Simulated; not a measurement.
GaHCl2 (C2/c) from a database structure, relaxed with r2SCAN+rVV10. Space group C2/c (No. 15), monoclinic; a = 6.145 Å, b = 11.774 Å, c = 9.645 Å, β = 94.3° in the conventional setting, 21.75 Å³ an atom. Ga is surrounded by 1 H at 1.52 Å and 3 Cl at 2.17–2.34 Å; H is surrounded by 1 Ga at 1.52 Å; Cl is surrounded by 1 Ga at 2.17 Å; Cl is surrounded by 2 Ga at 2.32–2.34 Å.

```yaml
crystal:
  lattice:
    - [3.07171, -5.88701, -0.06283]
    - [3.07171, 5.88701, -0.06283]
    - [-0.52496, 0.00000, 9.63102]
  atoms:
    - { symbol: Ga, position: [0.06979, 0.32881, 0.57927] }
    - { symbol: Ga, position: [0.67119, 0.93021, 0.92073] }
    - { symbol: Ga, position: [0.93021, 0.67119, 0.42073] }
    - { symbol: Ga, position: [0.32881, 0.06979, 0.07927] }
    - { symbol: H, position: [0.32429, 0.43361, 0.64584] }
    - { symbol: H, position: [0.56639, 0.67571, 0.85416] }
    - { symbol: H, position: [0.67571, 0.56639, 0.35416] }
    - { symbol: H, position: [0.43361, 0.32429, 0.14584] }
    - { symbol: Cl, position: [0.73883, 0.95813, 0.57856] }
    - { symbol: Cl, position: [0.04187, 0.26117, 0.92144] }
    - { symbol: Cl, position: [0.26117, 0.04187, 0.42144] }
    - { symbol: Cl, position: [0.95813, 0.73883, 0.07856] }
    - { symbol: Cl, position: [0.07820, 0.43882, 0.35274] }
    - { symbol: Cl, position: [0.56118, 0.92180, 0.14726] }
    - { symbol: Cl, position: [0.92180, 0.56118, 0.64726] }
    - { symbol: Cl, position: [0.43882, 0.07820, 0.85274] }
```

3 runs of a PAW code on this cell differ in the functional (and in the settings that go with it). Levels are in eV from each run's valence top; v1 is the last filled band, c1 the first empty one.

Run A, mean stress +1.2 GPa (compression positive):

| point | v5 | v3 | v1 | c1 | c2 | c3 |
| --- | --- | --- | --- | --- | --- | --- |
| Γ | -0.56 | -0.19 | -0.09 | 7.03 | 7.17 | 7.31 |
| Y | -0.39 | -0.33 | -0.15 | 6.75 | 6.82 | 7.37 |
| M | -0.45 | -0.39 | -0.33 | 6.84 | 6.84 | 7.51 |

Run B, mean stress +0.6 GPa (compression positive):

| point | v5 | v3 | v1 | c1 | c2 | c3 |
| --- | --- | --- | --- | --- | --- | --- |
| Γ | -0.51 | -0.16 | -0.05 | 6.08 | 6.23 | 6.43 |
| Y | -0.36 | -0.26 | -0.12 | 5.89 | 5.92 | 6.44 |
| M | -0.41 | -0.36 | -0.27 | 5.93 | 5.93 | 6.62 |

Run C, mean stress +1.1 GPa (compression positive):

| point | v5 | v3 | v1 | c1 | c2 | c3 |
| --- | --- | --- | --- | --- | --- | --- |
| Γ | -0.57 | -0.20 | -0.09 | 7.79 | 7.93 | 8.06 |
| Y | -0.40 | -0.34 | -0.16 | 7.50 | 7.58 | 8.13 |
| M | -0.46 | -0.40 | -0.33 | 7.59 | 7.59 | 8.27 |

Question: Match the runs to r2SCAN, HSE06, PBE0.

Answer: A is HSE06, B is r2SCAN, C is PBE0. In order of the gap: r2SCAN 5.30, HSE06 6.20, PBE0 6.94 eV.

(Simulation; spin polarisation is off.)

The stress of a hybrid is loosely converged in these runs.

The meshes of the hybrids are coarse, so their gaps aren't converged to the digits shown.

Timing: 6 timed runs behind this (inputs of 16 atoms) took 8.3 s to 2.2 min of wall time each (median 55 s), on one NVIDIA H100 GPU, with 2 threads of AMD EPYC 7R13 (Zen 3). Of these: PBE band structure, 8.3 s; r2SCAN single point, 8.9 s; r2SCAN+rVV10 relaxation, 30 s; HSE06 single point, 2 min; PBE0 single point, 2.2 min. Each time covers all that its run computed. The hosts were shared, so the times are rough. The program was a development build.
